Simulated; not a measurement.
Cd2SeS:

```
Cd Se S
1.0
     4.29765    0.00000    0.00000
    -2.14883    3.72188    0.00000
     0.00000    0.00000    7.00787
Cd Se S
2 1 1
Direct
  0.33333 0.66667 0.00964
  0.00000 0.00000 0.49023
  0.33333 0.66667 0.62575
  0.00000 0.00000 0.12238
```

The cell comes from a database or a generator and needn't be the stable form of this composition.

Base run:

```yaml
Program: an electronic-structure code
Functional: PBEsol
Potentials_or_basis: built-in PAW
Cutoff: 420 eV
Density_cutoff: 1680 eV
k_mesh: 7 × 7 × 4
Occupations: fermi-dirac, width 0.05 eV
Spin: no spin polarisation
```

Its results: band gap on the k mesh 0.56 eV, direct; pressure -3.0 GPa; largest force 0.031 eV/Å.

**Question.** After a change of settings the same cell gave: band gap on the k mesh 0.46 eV, direct; pressure -3.0 GPa; largest force 0.033 eV/Å. Which change was it?
A. functional from PBEsol to r2SCAN; cutoff from 420 eV to 500 eV; density cutoff from 1680 eV to 2000 eV; k mesh from 7 × 7 × 4 to 4 × 4 × 2
B. spin from no spin polarisation to spin-orbit coupling, no magnetisation; potential files from those of the base run to others of the same set
C. functional from PBEsol to r2SCAN; cutoff from 420 eV to 500 eV; density cutoff from 1680 eV to 2000 eV
D. functional from PBEsol to r2SCAN; cutoff from 420 eV to 500 eV; density cutoff from 1680 eV to 2000 eV; spin from no spin polarisation to spin-orbit coupling, no magnetisation; potential files from those of the base run to others of the same set

**Answer.** B.

Spin-orbit coupling splits the band edges, which narrows the gap.

Caveats: the PAW data sets come from PBE, with cores solved anew for the run's functional, which leaves a small shift of forces and pressure.

Not every run made on this cell is shown here.

Timing: 12 timed runs behind this (inputs of 4 atoms) took 9.5 s to 5.5 min of wall time each (median 73 s), on 1 to 2 threads of various AMD EPYC, Arm Neoverse and Intel Xeon processors, plus one NVIDIA H100 GPU for one of the runs. Among them: PBEsol band structure (3 runs), 9.5 to 26 s each on 2 threads; r2SCAN band structure with spin-orbit coupling, 2.7 min on 2 threads. Each time covers all that its run computed. The hosts were shared, so the times are rough. The program was a development build.
